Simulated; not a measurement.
**What is wrong with this input? (Te$_{2}$Mo)**

The input below was meant for crystalline Te$_{2}$Mo, with LDA, plane waves and PAW.

```yaml
crystal:
  lattice:
    - [3.366417174, 0.0, 0.0]
    - [0.0, 1.8417492501, 0.0]
    - [-0.0453722832, 0.0, 19.1434491904]
  atoms:
    - { symbol: Te, position: [0.07915213, 0.75, 0.44347268] }
    - { symbol: Te, position: [0.92084787, 0.25, 0.55652732] }
    - { symbol: Te, position: [0.5707489, 0.25, 0.45929642] }
    - { symbol: Te, position: [0.4292511, 0.75, 0.54070358] }
    - { symbol: Mo, position: [0.81865244, 0.75, 0.50253463] }
    - { symbol: Mo, position: [0.18134756, 0.25, 0.49746537] }
basis:
  ecutwfc: 420
kpoints:
  mp_grid: { grid: [6, 10, 1] }
hamiltonian:
  xc: lda
scf:
  occupations: { method: gaussian, width: 0.1 }
  max_iter: 61
output:
  forces: true
  stress: true
  eigenvalues: true
```

Command:

```bash
dft run input.yaml --threads 1 --pin off --max-ram 2560MiB --backend cpu --events-out ev --progress --plain --runs-dir out
```

The program printed (HF is the Harris–Foulkes energy, dr2 the density residual in eV):

```text
Pseudopotential: Mo, paw, valence charge 14, recommended cutoff 420 eV (normal)
Crystal: 6 atoms, lattice volume = 118.691 Å³
Basis set: ecut = 420 eV, 2327 PW (Γ)
Bands: 56, of which v1, the nominal top of the filled ones, is band 46 counted from 1 (45 counted from 0)
Symmetry: 4 space group operations
Space group: P21/m (ITA 11), of the structure as read, at distance tolerance 4.9e-5 Å
k-points: 24 of 60
PAW frozen core: Te, regenerated for the run's functional, and the local potential with it (the file was generated under x = pbe(κ = 0.804, μ = 0.2195), c = pbe(β = 0.0667))
PAW frozen core: Mo, regenerated for the run's functional, and the local potential with it (the file was generated under x = pbe(κ = 0.804, μ = 0.2195), c = pbe(β = 0.0667))
Initial density: superposition of atomic densities, corrected by the library's trained network
SCF iter   1: HF=-43143.816138 eV  Δρ=2.43e0  dr2=4.37e4
SCF iter   2: HF=-60886.774494 eV  Δρ=4.59e0  dr2=4.84e4
SCF iter   3: HF=-44876.830065 eV  Δρ=2.89e0  dr2=2.23e4
SCF iter   4: HF=-41405.544261 eV  Δρ=2.61e0  dr2=1.55e4
   ...
automatic band count: iteration 9 solves 55 bands in place of 56: the levels show a gap, and the empty bands left out lie too high to hold charge; the band table lists the bands solved (type scf.n_extra_bands for more)
automatic band count: iteration 10 solves 56 bands in place of 55: the levels no longer show a gap clear of their residuals, so the SCF keeps every band
SCF iter  21: HF=-36290.853145 eV  Δρ=2.15e-5  dr2=1.14e-6
SCF iter  22: HF=-36290.853148 eV  Δρ=6.88e-6  dr2=1.67e-7
SCF iter  23: F=-36290.853148 eV  HF=-36290.853148 eV  Δρ=2.79e-6  dr2=3.36e-8
SCF 1 converged in 23 iterations: F = -36290.853148 eV  dr2 = 3.36e-8
SCF converged after 23 iterations
Free energy (F): -36290.853148 eV
E sigma→0 (E₀):  -36290.847015 eV
Entropy (-TS):   -0.012267 eV (-2.044 meV/atom)
Fermi energy:    14.806586 eV
--- Forces (eV/Å), atoms counted from 1 ---
  atom   1  Te     8.05847308    -0.00000000  -406.59977513
  atom   2  Te    -8.05847308     0.00000000   406.59977513
  atom   3  Te   -15.12675343     0.00000000  -240.96041963
  atom   4  Te    15.12675343    -0.00000000   240.96041963
  atom   5  Mo   -76.00418988     0.00000000   -25.15420495
  atom   6  Mo    76.00418988    -0.00000000    25.15420495
--- Stress (GPa, compression-positive) ---
     1819.794834      -0.000000      -1.671961
       -0.000000    1861.195059       0.000000
       -1.671960       0.000000    1691.484238
  P = ⅓ Tr σ = 1790.8247 GPa (17908.247 kbar)
```

Problem. What is the cause?
A. A cutoff far under the potentials' need
B. One k-point for a metal
C. An unconverged density accepted at the iteration limit
D. Two atoms' positions swapped
E. Lattice vectors converted from bohr twice

Solution. E. Every length is 0.529 of its true value, so the cell is crushed to 15 % of its volume. The cure is the vectors in angstrom.

Fix (which also takes the iteration limit of the reference run):

```diff
 crystal:
   lattice:
-    - [3.366417174, 0.0, 0.0]
-    - [0.0, 1.8417492501, 0.0]
-    - [-0.0453722832, 0.0, 19.1434491904]
+    - [6.3616090156, 0.0, 0.0]
+    - [0.0, 3.48040306, 0.0]
+    - [-0.0857412231, 0.0, 36.1758904685]
 scf:
-  max_iter: 61
```

With the mended input the run converges and gives a pressure of -0.89 GPa, a largest force of 0.479 eV/Å, no gap. The faulty run's energy lay 117 eV per atom higher.

The mended run took 86 s on 1 thread of Intel(R) Xeon(R) Processor @ 2.70GHz, with other jobs on the host, peak memory 1.1 GiB.